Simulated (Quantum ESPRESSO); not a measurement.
CuNiAu:

```
Au Cu Ni
1.0
     2.74582    0.00000    0.00000
    -1.37291    2.37795    0.00000
     0.00000    0.00000    6.34098
Au Cu Ni
1 1 1
Direct
  0.33333 0.66667 0.99786
  0.00000 0.00000 0.35092
  0.66667 0.33333 0.65122
```

The cell comes from a database or a generator and needn't be the stable form of this composition.

```yaml
Program: Quantum ESPRESSO 7.5
Task: single point
Functional: PBEsol
Potentials_or_basis: GBRV 1.5 PBEsol
Cutoff: 762 eV
Density_cutoff: 6095 eV
k_mesh: 11 × 11 × 4
Occupations: fermi-dirac, width 0.05 eV
Spin: collinear spin, ferromagnetic start
Starting_moments: "[0.0, 0.6, 1.0] μB"
```

On this cell: pressure -7.5 GPa; largest force 0.050 eV/Å; net moment 0.00 μB per cell; band gap on the k mesh none (metal or under the smearing width).

The same run follows on a disturbed copy (atoms moved at random, drawn with an rms of 0.05 Å):

```xyz
3
Lattice="2.7458 0.0000 0.0000 -1.3729 2.3780 0.0000 0.0000 0.0000 6.3410" Properties=species:S:1:pos:R:3 pbc="T T T"
Au    0.0211    1.6143    6.2912
Cu   -0.0041    0.0138    2.2484
Ni    1.3965    0.7469    4.1521
```

Problem. What does the disturbed cell give?

Solution. The energy (extrapolated to zero smearing) moves by +5.9 meV/atom; pressure -7.0 GPa; largest force 0.437 eV/Å; net moment 0.00 μB per cell; band gap on the k mesh none (metal or under the smearing width).

Forces in eV/Å, atoms in the order of the input:
```
Au  -0.013 -0.092  0.426
Cu   0.057 -0.066 -0.218
Ni  -0.044  0.158 -0.208
```

Stress tensor (GPa, compression positive):
```
-7.14 -0.09 -0.17
-0.09 -7.28 -0.11
-0.17 -0.11 -6.59
```

Timing: of two timed runs behind this (PBEsol single point; inputs of 3 atoms), the shorter took 2.5 min of wall time and the longer 8.7 min, on 2 MPI ranks of Arm Neoverse V2. Launch command of the longer: `OMP_NUM_THREADS=1 mpirun -n 2 pw.x -nk 2 -in pw.in > pw.out`. The hosts were shared with other jobs, which can slow a run.
